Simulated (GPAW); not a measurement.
The system is AlAu.

```
Au Al
1.0
     3.22394    0.00000    0.00000
     0.00000    3.22394    0.00000
     0.00000    0.00000    3.22394
Au Al
1 1
Direct
  0.50000 0.50000 0.50000
  0.00000 0.00000 0.00000
```

The cell comes from a database or a generator and needn't be the stable form of this composition.

* Program: GPAW 26.7.0
* Task: relaxation of cell and atoms
* Functional: PBEsol
* Dispersion: D3(BJ)+ATM
* Potentials or basis: PAW data sets generated in the run's folder for this functional
* Cutoff: 600 eV
* Basis: pw
* k mesh: 8 × 8 × 8
* Occupations: fermi-dirac, width 0.05 eV
* Spin: no spin polarisation

At the start: pressure -8.1 GPa; volume 16.75 Å³/atom.

Question: Where does the relaxation end?

Answer: Over 4 steps the energy falls by 29.8 meV/atom and the volume is 15.65 Å³/atom (-6.6 %); space group Pm-3m (No. 221, to 0.05 Å).

The path:
```tsv
step	energy change (eV)	largest force (eV/Å)	pressure (GPa)	volume (Å³)
1	0.0000	0.0000	-8.12	33.51
2	-0.0272	0.0000	-6.26	32.90
3	-0.0590	0.0000	0.90	31.10
4	-0.0596	0.0000	-0.08	31.31
```

Final structure:
```yaml
crystal:
  lattice:
    - [3.15166, 0.00000, 0.00000]
    - [0.00000, 3.15166, 0.00000]
    - [0.00000, 0.00000, 3.15166]
  atoms:
    - { symbol: Au, position: [0.50000, 0.50000, 0.50000] }
    - { symbol: Al, position: [0.00000, 0.00000, 0.00000] }
```

Caveat: with this Au data set, volumes or pressures lay over 1.5 % or 2 GPa off other programs in two to four cells of ten; the real-space grid changes only in steps as the cell moves; pairwise dispersion overbinds metals, which lowers pressure and volume.

Timing: the GPAW run behind this (2 atoms in its input) needed 50 s of wall time on one thread of Arm Neoverse V1. The host was shared with other jobs, which can slow a run.
